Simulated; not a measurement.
How long does this run take?

```yaml
crystal:
  lattice:
    - [6.8663254338, -2.843662, 0.0]
    - [6.8663254338, 2.843662, 0.0]
    - [-2.7706832344, 0.0, 8.0515469101]
  atoms:
    - { symbol: K, position: [0.011869, 0.988131, 0.0] }
    - { symbol: Au, position: [0.202648, 0.797352, 0.5] }
    - { symbol: I, position: [0.658647, 0.641526, 0.340657] }
    - { symbol: I, position: [0.358474, 0.341353, 0.659343] }
    - { symbol: I, position: [0.632724, 0.729286, 0.834348] }
    - { symbol: I, position: [0.270714, 0.367276, 0.165652] }
    - { symbol: O, position: [0.814266, 0.485846, 0.527895] }
    - { symbol: O, position: [0.514154, 0.185734, 0.472105] }
    - { symbol: O, position: [0.607109, 0.440679, 0.196326] }
    - { symbol: O, position: [0.559321, 0.392891, 0.803674] }
    - { symbol: O, position: [0.317478, 0.916059, 0.403044] }
    - { symbol: O, position: [0.083941, 0.682522, 0.596956] }
    - { symbol: O, position: [0.661799, 0.942451, 0.809299] }
    - { symbol: O, position: [0.057549, 0.338201, 0.190701] }
    - { symbol: O, position: [0.522345, 0.872859, 0.038827] }
    - { symbol: O, position: [0.127141, 0.477655, 0.961173] }
    - { symbol: O, position: [0.284983, 0.919738, 0.730114] }
    - { symbol: O, position: [0.080262, 0.715017, 0.269886] }
kpoints:
  mp_grid: { grid: [5, 5, 3] }
scf:
  occupations: { method: fermi_dirac, width: 0.02 }
hamiltonian:
  xc: r2scan
  pseudopotentials: { kind: paw }
output:
  forces: true
  stress: true
  populations: true
  efg:
    quadrupole_moments_barn: { K: 0.0603, Au: 0.547, I: -0.68822, O: -0.02558 }
    contact_densities: true
```

```sh
dft run input.yaml --threads 1 --pin off --max-ram 2560MiB --backend cpu --events-out ev --progress --plain --runs-dir out
```

It runs on 1 thread of Arm Neoverse V1 (aarch64; 8 cores open to the job, memory cap 2.5 GiB, no GPU), a shared host with a load of 0.6 a core.

Q: Estimate the wall time and the peak memory.

A: About 4.9 min of wall time (4.9 min of CPU time) and 1.7 GiB. The run holds 168 valence electrons in 102 bands, about 7995 plane waves a k-point and 24 irreducible k-points, and took 10 SCF iterations. Times on a shared host vary by tens of per cent.
